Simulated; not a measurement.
**Magnetic states of CrTe**

```xyz
4
Lattice="3.9810 0.0000 0.0000 -1.9905 3.4476 0.0000 0.0000 0.0000 6.2110" Properties=species:S:1:pos:R:3 pbc="T T T"
Cr    0.0000    0.0000    0.0000
Cr    0.0000    0.0000    3.1055
Te    0.0000    2.2984    1.5528
Te    1.9905    1.1492    4.6583
```

Method: PBE, PAW datasets, plane waves to 420 eV, 10×10×6 Γ-centred mesh, fermi-dirac occupations of width 0.050 eV. The atoms are fixed and numbered as listed; spin is collinear, without spin-orbit coupling.

The cycle has several fixed points for this cell. Moments (μB):

```
state   Cr1    Cr2  other atoms together  size of the net moment a cell
    A  3.17  -3.17                  0.00                           0.00
    B  0.00   0.00                  0.00                           0.00
    C  3.34   3.34                 -0.16                           7.13
```

Site moments are taken in small spheres that don't touch (radius about 0.4 of the atom's shortest bond), so those of the magnetic atoms read low, and they needn't add up to the net moment. State B was run without spin polarisation.

Problem. What is the order in energy at zero smearing?

Solution. State C (parallel moments) is lowest; A (antiparallel, compensated) lies 28 meV above it, B (without moments) lies 516 meV above it, all counted an atom of the cell.

Problem. How much does the cell gain by forming moments?

Solution. 516 meV an atom of the cell, or 1032 meV for each Cr atom, against state B, which has none. In a metal like this the level decides whether moments form at all, so this is no ordering energy.

The cell is that of a Crystallography Open Database entry, unchanged.

Caveats: only orders that fit this cell and collinear spins were tried, so the true order may need a larger cell or canted moments; atoms and cell are not relaxed, and each state would relax in its own way; the k mesh is coarse, so differences of a few meV are uncertain where a state is a metal; one start a pattern, so a lower state of the same pattern may exist.
